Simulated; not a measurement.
Runs of the program on NiH. Symmetry: Fm-3m, No. 225, cubic system. The conventional cell has a = 3.677 Å, b = 3.677 Å, c = 3.677 Å, α = 90.00°, β = 90.00°, γ = 90.00°. Ni (site symmetry m-3m) is surrounded by 6 H at 1.84 Å. H (site symmetry m-3m) is surrounded by 6 Ni at 1.84 Å. The cell comes from a database or a generator and needn't be the stable form of this composition.

| task | level | potentials or basis | spin | U | fixed moment (μB) | cell | k mesh | cutoff (eV) | smearing | start of the occupations | double counting | hubbard projectors | basis error allowed | pressure (GPa) | moment (μB) | V0 of scaled cells (Å³/atom) | B0 (GPa) |
| --- | --- | --- | --- | --- | --- | --- | --- | --- | --- | --- | --- | --- | --- | --- | --- | --- | --- |
| equation of state | PBE | all-electron LAPW, scalar-relativistic | collinear, ferromagnetic start | - | - | as given | 12 × 12 × 12 | - | fermi-dirac 0.05 eV | - | - | - | 0.0005 eV/atom | - | - | (a) | 198 |
| relaxation of cell and atoms | revPBE+D3(BJ)+ATM | all-electron PAW datasets made for the crystal | collinear, ferromagnetic start | - | - | relaxed | 12 × 12 × 12 | - | fermi-dirac 0.01 eV | - | - | - | - | 0.0 | 0.01 | - | - |
| equation of state | PBEsol-PBE | all-electron LAPW, relativistic spinors | SOC, no magnetisation | - | - | as given | 9 × 9 × 9 | - | fermi-dirac 0.15 eV | - | - | - | 0.0005 eV/atom | - | - | 6.15 | 227 |
| single point | PBE | all-electron LAPW, scalar-relativistic | collinear, ferromagnetic start | - | - | as given | 12 × 12 × 12 | 324 | fermi-dirac 0.05 eV | - | - | - | 0.001 eV/atom | (b) | 0.00 | - | - |
| relaxation of the atoms | RPBE+U | all-electron LAPW, relativistic spinors | non-collinear, ferromagnetic start, SOC | Ni d U = 8 eV | - | atoms relaxed from: atoms moved at random, drawn with an rms of 0.02 Å | 9 × 9 × 9 | - | fermi-dirac 0.025 eV | auto | amf | ortho-atomic | 0.0005 eV/atom | 48.8 | 0.00 | - | - |

Problem. Fill in the values left out.

Solution. (a) 6.45; (b) 7.9.

Caveats: the starting moments weren't kept (some runs); the program listed the state as in doubt (some runs); the magnetic state may not be the lowest (some runs); U is the effective U less J, on atomic orbitals that reach past the spheres (some runs); the U is typed as a test and isn't derived for this compound (some runs).

Time and hardware: 5 timed runs behind this (inputs of 2 atoms) took 8.3 s to 31 min of wall time each (median 48 s), on 2 threads of Intel Xeon 6975P-C (Granite Rapids) or Intel Xeon Platinum 8488C (Sapphire Rapids). Of these: PBE single point, 8.3 s; PBEsol-PBE equation of state with spin-orbit coupling, 48 s; PBE equation of state, 55 s; RPBE+U relaxation with spin-orbit coupling, 31 min. Launch command of the longest: `dft run input.yaml --threads 2 --pin off --max-ram 5120MiB --backend cpu --events-out ev --progress --plain --runs-dir out`. Each time covers all that its run computed. The hosts were shared, so the times are rough. The program was a development build.
